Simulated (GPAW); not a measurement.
**ZrSe3: single point with TB-mBJ**

ZrSe3:

```
Zr Se
1.0
     5.41090    0.00000    0.00000
     0.00000    3.74880    0.00000
    -1.22942    0.00000    9.36363
Zr Se
2 6
Direct
  0.71500 0.75000 0.34400
  0.28500 0.25000 0.65600
  0.11200 0.75000 0.83100
  0.88800 0.25000 0.16900
  0.54400 0.75000 0.82600
  0.45600 0.25000 0.17400
  0.23800 0.75000 0.44600
  0.76200 0.25000 0.55400
```

| Property | Result |
| --- | --- |
| Program | GPAW 26.7.0 |
| Task | single point |
| Functional | TB-mBJ |
| Potentials or basis | GPAW PAW data sets for LDA (gpaw-data 1.2.1) |
| Cutoff | 600 eV |
| Basis | pw |
| k mesh | 4 × 6 × 2 |
| Occupations | fermi-dirac, width 0.05 eV |
| Spin | no spin polarisation |

```yaml
Band_gap_on_the_k_mesh: 0.76 eV, indirect (least direct gap 1.07 eV)
```

Levels at points of the mesh, in eV from the valence-band top:
```
           k point  band 28  band 29  band 30  band 31  band 32  band 33
(0.00, 0.00, 0.00)    -0.58    -0.06     0.00     1.16     1.54     2.96
(0.00, 0.00, 0.50)    -0.59    -0.09    -0.09     1.03     1.69     2.96
(0.00, 0.50, 0.00)    -1.59    -1.07    -1.07     2.79     2.79     3.19
(0.00, 0.50, 0.50)    -1.78    -1.06    -1.06     2.81     2.81     3.20
(0.50, 0.00, 0.00)    -0.49    -0.38    -0.31     0.76     1.07     1.60
(0.50, 0.00, 0.50)    -0.80    -0.44    -0.42     0.79     0.99     1.61
(0.50, 0.50, 0.00)    -1.72    -1.26    -1.26     1.03     1.03     2.78
(0.50, 0.50, 0.50)    -1.60    -1.34    -1.34     1.03     1.03     2.86
```

It took 41 min on 1 thread of Arm Neoverse V1 (shared host), peak memory 0.56 GiB.

Caveat: a model potential gives levels but no total energy. A k mesh can miss the band edges.
